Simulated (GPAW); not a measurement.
The system is SnS2 (Berndtite-2T).

```
CELL_PARAMETERS angstrom
3.63900 0.00000 0.00000
-1.81950 3.15147 0.00000
0.00000 0.00000 5.86800
ATOMIC_POSITIONS crystal
Sn 0.00000 0.00000 0.00000
S 0.66667 0.33333 0.75000
S 0.33333 0.66667 0.25000
```

```yaml
Program: GPAW 26.7.0
Task: relaxation of cell and atoms
Functional: PBEsol
Dispersion: D3(BJ)
Potentials_or_basis: PAW data sets generated in the run's folder for this functional
Cutoff: 600 eV
Basis: pw
k_mesh: 8 × 8 × 5
Occupations: fermi-dirac, width 0.05 eV
Spin: no spin polarisation
```

At the start: pressure -1.2 GPa; volume 22.43 Å³/atom.

**Question.** Where does the relaxation end?

**Answer.** Over 16 steps the energy falls by 7.8 meV/atom and the volume is 21.08 Å³/atom (-6.0 %); space group P-3m1 (No. 164, to 0.05 Å).

The path:
| step | energy change (eV) | largest force (eV/Å) | pressure (GPa) | volume (Å³) |
| --- | --- | --- | --- | --- |
| 1 | 0.0000 | 0.0828 | -1.24 | 67.30 |
| 2 | -0.0010 | 0.0904 | -1.14 | 67.18 |
| 3 | -0.0027 | 0.1031 | -0.95 | 66.96 |
| 4 | -0.0047 | 0.1166 | -0.70 | 66.65 |
| 5 | -0.0069 | 0.1244 | -0.44 | 66.28 |
| 6 | -0.0089 | 0.1205 | -0.21 | 65.90 |
| 7 | -0.0109 | 0.1011 | -0.05 | 65.52 |
| 8 | -0.0127 | 0.0683 | 0.01 | 65.17 |
| 9 | -0.0143 | 0.0251 | 0.00 | 64.83 |
| 10 | -0.0162 | 0.0150 | -0.05 | 64.49 |
| 11 | -0.0183 | 0.0353 | -0.05 | 64.15 |
| 12 | -0.0207 | 0.0257 | 0.03 | 63.80 |
| 13 | -0.0227 | 0.0078 | 0.15 | 63.46 |
| 14 | -0.0233 | 0.0280 | 0.11 | 63.23 |
| 15 | -0.0233 | 0.0244 | 0.09 | 63.24 |
| 16 | -0.0233 | 0.0175 | 0.05 | 63.25 |

Final structure:
```cif
data_structure
_symmetry_space_group_name_H-M 'P 1'
_symmetry_Int_Tables_number 1
_cell_length_a 3.6233
_cell_length_b 3.6233
_cell_length_c 5.5632
_cell_angle_alpha 90.000
_cell_angle_beta 90.000
_cell_angle_gamma 120.000
_cell_volume 63.25
loop_
_atom_site_label
_atom_site_type_symbol
_atom_site_fract_x
_atom_site_fract_y
_atom_site_fract_z
_atom_site_occupancy
Sn1 Sn 0.00000 0.00000 0.00000 1
S1 S 0.66667 0.33333 0.73575 1
S2 S 0.33333 0.66667 0.26425 1
```

Caveat: the real-space grid changes only in steps as the cell moves.

Run time: the PBEsol+D3(BJ) cell relaxation behind this (3 atoms in its input) needed 9.4 min on one thread of Arm Neoverse V1. The host was shared with other jobs.
